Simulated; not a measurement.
Crystal: VClO.

```
CELL_PARAMETERS angstrom
3.30000 0.00000 0.00000
0.00000 3.78000 0.00000
0.00000 0.00000 7.91000
ATOMIC_POSITIONS crystal
V 0.50000 0.00000 0.88520
V 0.00000 0.50000 0.11480
Cl 0.00000 0.00000 0.67210
Cl 0.50000 0.50000 0.32790
O 0.00000 0.00000 0.04580
O 0.50000 0.50000 0.95420
```

Base run:

* Program: an electronic-structure code
* Functional: PBEsol
* Potentials or basis: built-in PAW
* Cutoff: 420 eV (not typed: the program's choice for these potentials)
* k mesh: 7 × 6 × 3
* Occupations: fermi-dirac, width 0.05 eV
* Spin: collinear spin, ferromagnetic start
* Starting moments: [1.0, 1.0, 0.0, 0.0, 0.0, 0.0] μB
* Fixed moment: 2 μB

Its results: pressure -4.4 GPa; site moments V +0.74; Cl +0.01; O +0.00 μB; largest force 0.509 eV/Å.

Task: After a change of settings the same cell gave: pressure 3.6 GPa; site moments V +1.77; Cl +0.22; O +0.23 μB; largest force 0.457 eV/Å. Which change was it?
A. fixed moment from 2 μB to 5 μB; moments at the start from [1.0, 1.0, 0.0, 0.0, 0.0, 0.0] to [2.5, 2.5, 0.0, 0.0, 0.0, 0.0]
B. fixed moment from 2 μB to 8 μB; moments at the start from [1.0, 1.0, 0.0, 0.0, 0.0, 0.0] to [4.0, 4.0, 0.0, 0.0, 0.0, 0.0]
C. fixed moment from 2 μB to 6 μB; moments at the start from [1.0, 1.0, 0.0, 0.0, 0.0, 0.0] to [3.0, 3.0, 0.0, 0.0, 0.0, 0.0]
D. fixed moment from 2 μB to 4 μB; moments at the start from [1.0, 1.0, 0.0, 0.0, 0.0, 0.0] to [2.0, 2.0, 0.0, 0.0, 0.0, 0.0]

Result: C.

Caveats: the total moment is fixed, so each spin has its own Fermi level; the PAW data sets come from PBE, with cores solved anew for the run's functional, which leaves a small shift of forces and pressure; the thresholds are loose for stress.

Timing: 6 timed runs behind this (PBEsol single point; inputs of 6 atoms) needed 11 to 19 s of wall time each (median 13 s), on 2 threads of Arm Neoverse V1. Launch command: `dft run input.yaml --threads 2 --pin off --max-ram 5632MiB --backend cpu --events-out ev --progress --plain --runs-dir out`. The hosts were shared, and the program was a development build.
